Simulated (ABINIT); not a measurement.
# Li (Im-3m) in ABINIT: notebook

The runs below take Li through equation of state, with revPBE+D3, LDA.

Program: ABINIT 10.8.3 (patched build). These are calculated values, not measurements. Logs are shortened: lines on timing, memory, paths and dates and some standing lists are left out, and cuts for length are marked. The log counts tension as positive stress, the text compression.

## 1. The crystal as given

The structure is cubic, space group Im-3m (No. 229). Conventional cell: a = 3.509 Å, b = 3.509 Å, c = 3.509 Å, α = 90.00°, β = 90.00°, γ = 90.00°. Around Li (site symmetry m-3m) lie 8 Li at 3.04 Å.

## 2. Equation of state, revPBE+D3

The input, run.abi:

```
# Datasets: one volume each
ndtset 7
getwfk -1
scalecart1 3*0.9795861087
scalecart2 3*0.9864848297
scalecart3 3*0.9932883884
scalecart4 3*1.0000000000
scalecart5 3*1.0066227096
scalecart6 3*1.0131594038
scalecart7 3*1.0196128224

# Pseudopotentials
pp_dirpath "./"
pseudos "Li.GGA_PBE-JTH.xml"

# Structure
acell 3*1.0
rprim
    -3.3158079446     3.3158079446     3.3158079446
     3.3158079446    -3.3158079446     3.3158079446
     3.3158079446     3.3158079446    -3.3158079446
ntypat 1
znucl 3
natom 1
typat 1
xred
     0.0000000000     0.0000000000     0.0000000000

# Plane-wave basis
ecut 15.0
pawecutdg 30.0

# k points
kptopt 1
ngkpt 11 11 11
nshiftk 1
shiftk 0.0 0.0 0.0

# Exchange and correlation
ixc 14
vdw_xc 6

# Bands and occupations
nband 6
occopt 3
tsmear 0.00183747

# SCF cycle
nstep 100
tolvrs 1.0e-9

# Output
iomode 3
prtwf 1
prtden 0
prteig 0
prtebands 0
```

Potentials or basis: JTH PAW PBE v2.0.

On the command line:

```bash
$ abinit run.abi > log 2>&1
```

run.abo:

```text
.Version 10.8.3 of ABINIT
 DATASET    1 : space group Im -3 m (#229); Bravais cI (body-center cubic)
================================================================================
 Values of the parameters that define the memory need for DATASET  1.
     intxc =       0    ionmov =       0      iscf =      17    lmnmax =       9
     lnmax =       5     mgfft =      20  mpssoang =       2    mqgrid =    3001
     natom =       1  nloc_mem =       2    nspden =       1   nspinor =       1
    nsppol =       1      nsym =      48    n1xccc =       1    ntypat =       1
    occopt =       3   xclevel =       2
       mpw =         392          nfft =        8000          nkpt =          56
 PAW method is used; the additional fine FFT grid is defined by:
   mgfftf=        30    nfftf =     27000
================================================================================
================================================================================
[... 71 lines left out ...]
 DATASET    7 : space group Im -3 m (#229); Bravais cI (body-center cubic)
================================================================================
 Values of the parameters that define the memory need for DATASET  7.
     intxc =       0    ionmov =       0      iscf =      17    lmnmax =       9
     lnmax =       5     mgfft =      24  mpssoang =       2    mqgrid =    3001
     natom =       1  nloc_mem =       2    nspden =       1   nspinor =       1
    nsppol =       1      nsym =      48    n1xccc =       1    ntypat =       1
    occopt =       3   xclevel =       2
       mpw =         444          nfft =       13824          nkpt =          56
 PAW method is used; the additional fine FFT grid is defined by:
   mgfftf=        30    nfftf =     27000
================================================================================
================================================================================

--------------------------------------------------------------------------------
------------- Echo of variables that govern the present computation ------------
--------------------------------------------------------------------------------
 -outvars: echo values of preprocessed input variables --------
            acell      1.0000000000E+00  1.0000000000E+00  1.0000000000E+00 Bohr
              amu      6.94100000E+00
             ecut      1.50000000E+01 Hartree
           getwfk          -1
                       outvar_i_n : Printing only first  50 k-points.
              ixc          14
           jdtset        1    2    3    4    5    6    7
                       outvar_i_n : Printing only first  50 k-points.
         kptrlatt       11    0    0      0   11    0      0    0   11
          kptrlen1     6.18849862E+01
          kptrlen2     6.23208103E+01
          kptrlen3     6.27506226E+01
          kptrlen4     6.31746261E+01
          kptrlen5     6.35930133E+01
          kptrlen6     6.40059665E+01
          kptrlen7     6.44136588E+01
            natom           1
            nband           6
[... 45 lines left out ...]
           useylm           1
           vdw_xc           6
                       outvars : Printing only first  50 k-points.
            znucl        3.00000

================================================================================

 chkinp: Checking input parameters for consistency, jdtset=   1.

 chkinp: Checking input parameters for consistency, jdtset=   2.
[... 40 lines left out ...]
 getcut: wavevector=  0.0000  0.0000  0.0000  ngfft=  30  30  30
         ecut(hartree)=     30.000   => boxcut(ratio)=   2.16273

--- Pseudopotential description ------------------------------------------------
- pspini: atom type   1  psp file is ./Li.GGA_PBE-JTH.xml
 Pseudopotential format is: paw10
 basis_size (lnmax)=  5 (lmn_size=  9), orbitals=   0   0   0   1   1
 Spheres core radius: rc_sph= 1.60264751
 Shapefunction is BESSEL type: shapef(r,l)=aa(1,l)*jl(q(1,l)*r)+aa(2,l)*jl(q(2,l)*r)
 Radius for shape functions =  1.30023672
 Compensation charge density is not taken into account in XC energy/potential

   1.71693665E+01                                ecore*ucvol(ha*bohr**3)
--------------------------------------------------------------------------------

================================================================================

--- !BeginCycle
iteration_state: {dtset: 1, }
solver: {iscf: 17, nstep: 100, nline: 4, wfoptalg: 10, }
tolerances: {tolvrs: 1.00E-09, }
...
[... 1119 lines left out ...]
-Cartesian components of stress tensor (GPa)         [Pressure= -1.2030E+00 GPa]
- sigma(1 1)=  1.20302753E+00  sigma(3 2)=  0.00000000E+00
- sigma(2 2)=  1.20302753E+00  sigma(3 1)=  0.00000000E+00
- sigma(3 3)=  1.20302753E+00  sigma(2 1)=  0.00000000E+00

== END DATASET(S) ==============================================================
================================================================================

 -outvars: echo values of variables after computation  --------
            acell      1.0000000000E+00  1.0000000000E+00  1.0000000000E+00 Bohr
           etotal1    -7.5480691367E+00
           etotal2    -7.5480452112E+00
           etotal3    -7.5480020806E+00
           etotal4    -7.5479406870E+00
           etotal5    -7.5478622116E+00
           etotal6    -7.5477675870E+00
           etotal7    -7.5476577384E+00
            fcart1    -0.0000000000E+00 -0.0000000000E+00 -0.0000000000E+00
            fcart2    -0.0000000000E+00 -0.0000000000E+00 -0.0000000000E+00
            fcart3    -0.0000000000E+00 -0.0000000000E+00 -0.0000000000E+00
            fcart4    -0.0000000000E+00 -0.0000000000E+00 -0.0000000000E+00
            fcart5    -0.0000000000E+00 -0.0000000000E+00 -0.0000000000E+00
            fcart6    -0.0000000000E+00 -0.0000000000E+00 -0.0000000000E+00
            fcart7    -0.0000000000E+00 -0.0000000000E+00 -0.0000000000E+00
            rprim1    -3.2481194016E+00  3.2481194016E+00  3.2481194016E+00
                       3.2481194016E+00 -3.2481194016E+00  3.2481194016E+00
                       3.2481194016E+00  3.2481194016E+00 -3.2481194016E+00
[... 17 lines left out ...]
                       3.3808402969E+00  3.3808402969E+00 -3.3808402969E+00
           strten1     5.6638672098E-06  5.6638672098E-06  5.6638672098E-06
                       0.0000000000E+00  0.0000000000E+00  0.0000000000E+00
           strten2     1.2428486455E-05  1.2428486455E-05  1.2428486455E-05
                       0.0000000000E+00  0.0000000000E+00  0.0000000000E+00
           strten3     1.8818130626E-05  1.8818130626E-05  1.8818130626E-05
                       0.0000000000E+00  0.0000000000E+00  0.0000000000E+00
           strten4     2.4845705466E-05  2.4845705466E-05  2.4845705466E-05
                       0.0000000000E+00  0.0000000000E+00  0.0000000000E+00
           strten5     3.0530632269E-05  3.0530632269E-05  3.0530632269E-05
                       0.0000000000E+00  0.0000000000E+00  0.0000000000E+00
           strten6     3.5857928742E-05  3.5857928742E-05  3.5857928742E-05
                       0.0000000000E+00  0.0000000000E+00  0.0000000000E+00
           strten7     4.0890074672E-05  4.0890074672E-05  4.0890074672E-05
                       0.0000000000E+00  0.0000000000E+00  0.0000000000E+00
 Calculation completed.
```

Wall time 21 s (1 thread of AMD EPYC 7B13 (Zen 3), shared host); peak memory 0.11 GiB.

What came out:

```
Equilibrium volume : 20.02 Å³/atom (rough: see the caveat)
Bulk modulus       : 9.8 GPa (rough)
```

Energy against volume, from the lowest point:
| volume (Å³/atom) | energy (meV/atom) |
| --- | --- |
| 20.312 | 0.00 |
| 20.744 | 0.65 |
| 21.177 | 1.82 |
| 21.609 | 3.50 |
| 22.041 | 5.63 |
| 22.473 | 8.21 |
| 22.905 | 11.19 |

Caveat: pressures at fixed basis lie under the slope of the energies; the fit is doubtful: noisy points or a state that changes with volume; the minimum lies near or beyond the end of the volumes run; the PAW data sets were made with another functional, which shifts forces and pressure a little.

## 3. Equation of state, LDA

The input, run.abi:

```
# Datasets: one volume each
ndtset 7
getwfk -1
scalecart1 3*0.9795861087
scalecart2 3*0.9864848297
scalecart3 3*0.9932883884
scalecart4 3*1.0000000000
scalecart5 3*1.0066227096
scalecart6 3*1.0131594038
scalecart7 3*1.0196128224

# Pseudopotentials
pp_dirpath "./"
pseudos "Li.LDA_PW-JTH.xml"

# Structure
acell 3.0391429495 3.0391429495 3.0391429495 Angstrom
rprim
    -0.5773502692     0.5773502692     0.5773502692
     0.5773502692    -0.5773502692     0.5773502692
     0.5773502692     0.5773502692    -0.5773502692
ntypat 1
znucl 3
natom 1
typat 1
xred
     0.0000000000     0.0000000000     0.0000000000

# Plane-wave basis
ecut 21.0
pawecutdg 42.0

# k points
kptopt 1
ngkpt 11 11 11
nshiftk 1
shiftk 0.0 0.0 0.0

# Exchange and correlation
ixc 7

# Bands and occupations
nband 6
occopt 3
tsmear 0.05 eV

# SCF cycle
nstep 100
tolvrs 1.0e-9

# Output
iomode 3
prtwf 1
prtden 0
prteig 0
prtebands 0
enunit 2
```

Potentials or basis: JTH PAW LDA v2.0.

On the command line:

```bash
$ abinit run.abi > log 2>&1
```

Wall time 23 s (1 thread of AMD EPYC 7B13 (Zen 3), shared host); peak memory 0.11 GiB.

It converged, with:

| Item | Value |
| --- | --- |
| Equilibrium volume | 18.77 Å³/atom (rough: see the caveat) |
| Bulk modulus | 12.2 GPa (rough) |

Energy against volume, from the lowest point:
```
volume (Å³/atom)  energy (meV/atom)
          20.312               0.00
          20.744               2.78
          21.177               6.15
          21.609              10.06
          22.041              14.50
          22.473              19.43
          22.905              24.80
```

Caveat: pressures at fixed basis lie under the slope of the energies; the fit is doubtful: noisy points or a state that changes with volume; the minimum lies near or beyond the end of the volumes run.
